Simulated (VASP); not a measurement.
Runs of VASP 6.6.1 on AlIr. The structure is cubic, space group Pm-3m (No. 221). Conventional cell: a = 2.995 Å, b = 2.995 Å, c = 2.995 Å, α = 90.00°, β = 90.00°, γ = 90.00°. Around Al (site symmetry m-3m) lie 8 Ir at 2.59 Å. Around Ir (site symmetry m-3m) lie 8 Al at 2.59 Å. The cell comes from a database or a generator and needn't be the stable form of this composition.

| task | cell | k mesh | cutoff (eV) | gap on the mesh (eV) | pressure (GPa) |
| --- | --- | --- | --- | --- | --- |
| relaxation of cell and atoms | relaxed | 14 × 14 × 14 | 600 | none | -0.1 |
| single point | biaxial strain in the a-b plane, c and atoms relaxed: -2.0 % | 14 × 14 × 14 | 520 | none | (a) |
| single point | Pm-3m, 13.71 Å³/atom | 14 × 14 × 14 | 520 | none | 0.2 |
| single point | Pm-3m, 13.43 Å³/atom | 6 × 6 × 6 | 520 | none | 6.1 |

Alike in all rows: level PBE; potentials or basis VASP PAW PBE potentials, release 64 (Al, Ir); no spin polarisation; smearing gaussian 0.1 eV.

Estimate the missing entries.

(a) 7.4.

A k mesh can miss the band edges, and the runs leave out spin-orbit coupling on Ir.

A gap of «none» marks a metal or a gap under the smearing width.

Wall times with 2 atoms in the input: PBE single point (3 runs), 3.8 to 52 s each; PBE cell relaxation, 28 s. They ran on one MPI rank of AMD EPYC 9R45 (Zen 5). Launch command: `mpirun -np 1 vasp_std > vasp.out`. Each time covers all that its run computed. The hosts were shared, so the times are rough.
